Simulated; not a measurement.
A plane-wave DFT run (scalar-relativistic PAW potentials unless the input names others): input and command.

```yaml
crystal:
  lattice:
    - [1.9007360694, 1.0973904813, 7.3922001681]
    - [-1.9007360694, 1.0973904813, 7.3922001681]
    - [0.0, -2.1947809627, 7.3922001681]
  atoms:
    - { symbol: K, position: [0.0, 0.0, 0.0] }
    - { symbol: Cr, position: [0.5, 0.5, 0.5], spin: 3.21 }
    - { symbol: Se, position: [0.77277, 0.77277, 0.77277] }
    - { symbol: Se, position: [0.22723, 0.22723, 0.22723] }
basis:
  ecutwfc: 420
kpoints:
  mp_grid: { grid: [9, 9, 9] }
hamiltonian:
  xc: pbe
  hubbard: { sites: [{ species: Se, l: f, u_eff: 4.0 }] }
scf:
  occupations: { method: gaussian, width: 0.02 }
  max_iter: 75
output:
  forces: true
  eigenvalues: true
  stress: true
magnetization:
  spin_polarized: true
```

```bash
dft run input.yaml --threads 1 --pin off --max-ram 2560MiB --backend cpu --events-out ev --progress --plain --runs-dir out
```

Problem. Will this input run?

Solution. The program refuses it, because of a U on a shell that isn't there (hamiltonian.hubbard: not typed → {"sites": [{"species": "Se", "l": "f", "u_eff": 4.0}]}). Without that key it is accepted.

Abridged log:
```
Error: inconsistent input (hamiltonian.hubbard.sites[].l, hamiltonian.hubbard.sites[].shell): the file of Se doesn't list 4f, and it can't be added: PBE doesn't bind the shell 4f of the free atom, whose level lies at +1.12 eV. Type an atom or ion with it (hamiltonian.pseudopotentials.projection_atoms), take another file or name another shell
```